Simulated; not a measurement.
W$_{3}$N$_{4}$: do energies and stresses tell the same story?

Computed with DFT PBE, scalar-relativistic, plane waves, PAW.

Cutoff 420 eV; k points 8×8×8 on the computed 7-atom cell (Γ-centred); Gaussian smearing, width 0.10 eV; no spin polarisation.

Relaxed cell: Pm-3m, a = 4.216 Å, b = 4.216 Å, c = 4.216 Å, α = 90.00°, β = 90.00°, γ = 90.00°, 7 atoms in the primitive cell. Whether it is the stable form of this composition wasn't checked.

Energies at zero smearing and pressures from the stress tensor, at volumes with shape and atoms relaxed:
| V (Å³/atom) | E − E(first) (meV/atom) | P (GPa) |
| --- | --- | --- |
| 9.422 | 0.00 | 58.76 |
| 9.743 | -98.73 | 40.25 |
| 10.064 | -163.24 | 24.57 |
| 10.385 | -198.78 | 11.27 |
| 10.706 | -209.73 | 0.00 |
| 11.028 | -199.82 | -9.56 |
| 11.349 | -172.30 | -17.67 |
| 11.777 | -112.65 | -26.57 |

Task: Check P = −dE/dV between neighbouring volumes, and get the bulk modulus from the pressures alone.

Result: With 1 eV/Å³ = 160.2 GPa:
```json
{"middle V (Å³/atom)": "9.582", "−ΔE/ΔV (GPa)": "49.250", "mean P (GPa)": "49.507"}
{"middle V (Å³/atom)": "9.903", "−ΔE/ΔV (GPa)": "32.176", "mean P (GPa)": "32.410"}
{"middle V (Å³/atom)": "10.225", "−ΔE/ΔV (GPa)": "17.727", "mean P (GPa)": "17.919"}
{"middle V (Å³/atom)": "10.546", "−ΔE/ΔV (GPa)": "5.462", "mean P (GPa)": "5.633"}
{"middle V (Å³/atom)": "10.867", "−ΔE/ΔV (GPa)": "-4.942", "mean P (GPa)": "-4.785"}
{"middle V (Å³/atom)": "11.188", "−ΔE/ΔV (GPa)": "-13.728", "mean P (GPa)": "-13.617"}
{"middle V (Å³/atom)": "11.563", "−ΔE/ΔV (GPa)": "-22.316", "mean P (GPa)": "-22.119"}
```

The two differ by 0.26 GPa at most. The mean of two end pressures misses the average over a step by about ΔV² P″/12, up to 0.25 GPa here; with that taken off 0.03 GPa remains, from the smearing term (the stress is the derivative of the free energy), the finite cutoff, the mesh or the relaxation's tolerance. Around V = 10.706 Å³/atom, the two neighbours give B = −V ΔP/ΔV = 10.706 × 20.84 / 0.642 = 347.3 GPa, against B0 = 345.5 GPa from the Birch–Murnaghan fit of the energies.

Spin–orbit coupling is left out, which can shift energies with elements as heavy as these.

Wall-clock times with 7 atoms in the input, where recorded: PBE single point (8 runs), 2.4 to 38 s each on 2 threads of Arm Neoverse V2; PBE cell relaxation, 14 s on 2 threads of Intel Xeon Platinum 8259CL (Skylake/Cascade Lake). Launch command: `dft run input.yaml --threads 2 --pin off --max-ram 5120MiB --backend cpu --events-out ev --progress --plain --runs-dir out`. This isn't a like-for-like benchmark. The hosts were shared, and the program was a development build.
